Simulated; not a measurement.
# Random displacements in CdTe

Theory: DFT PBE, scalar-relativistic, plane waves, PAW. Settings: plane waves to 420 eV, k-mesh 4×4×4 (Γ-centred), Gaussian smearing 0.05 eV. Spin–orbit coupling is left out, which matters for the heavy elements here. No spin polarisation. Energies are free energies at this smearing, counted from the undisturbed cell; pressure is positive in compression.

Zero of the scan (as given, not relaxed at this level):

```yaml
crystal:
  lattice:
    - [6.41000, 0.00000, 0.00000]
    - [0.00000, -6.41000, 0.00000]
    - [0.00000, 0.00000, -6.41000]
  atoms:
    - { symbol: Cd, position: [0.00000, 0.50000, 0.50000] }
    - { symbol: Cd, position: [0.50000, 0.00000, 0.50000] }
    - { symbol: Cd, position: [0.50000, 0.50000, 0.00000] }
    - { symbol: Cd, position: [0.00000, 0.00000, 0.00000] }
    - { symbol: Te, position: [0.75000, 0.75000, 0.75000] }
    - { symbol: Te, position: [0.25000, 0.25000, 0.75000] }
    - { symbol: Te, position: [0.25000, 0.75000, 0.25000] }
    - { symbol: Te, position: [0.75000, 0.25000, 0.25000] }
```

After a displacement of all atoms with no net shift and a strain of the cell, the run gives ΔE = 62.9 meV/atom; stress (xx, yy, zz, yz, xz, xy; compression positive) (3.51, 3.66, 3.79, -3.25, -0.35, 2.95) GPa; gap on the mesh 0.43 eV.

| atom | Fx (eV/Å) | Fy | Fz |
| --- | --- | --- | --- |
| Cd1 | -0.337 | -0.829 | 0.908 |
| Cd2 | -0.637 | 0.213 | 0.500 |
| Cd3 | -0.699 | -0.535 | 0.489 |
| Cd4 | -0.040 | 0.196 | -0.191 |
| Te5 | 0.686 | 0.446 | -0.414 |
| Te6 | 0.432 | 0.093 | -0.822 |
| Te7 | -0.579 | 0.370 | -0.265 |
| Te8 | 1.175 | 0.048 | -0.206 |

Q: Which displacements (Å, in the unstrained cell) and strain were applied?

A:
```tsv
atom	ux	uy	uz
Cd1	-0.07	0.05	-0.03
Cd2	-0.01	-0.04	-0.03
Cd3	-0.01	0.13	0.00
Cd4	-0.07	-0.01	0.11
Te5	-0.03	-0.02	-0.04
Te6	0.02	-0.03	0.04
Te7	0.18	-0.10	0.02
Te8	-0.01	0.03	-0.06
```
Strain (Voigt, engineering shear): (0.0229, 0.0057, -0.0022, 0.1016, -0.0228, -0.0830).

Cost: 1 run of about 0.54 core-minutes, on Intel Xeon 6975P-C (Granite Rapids) (shared hosts).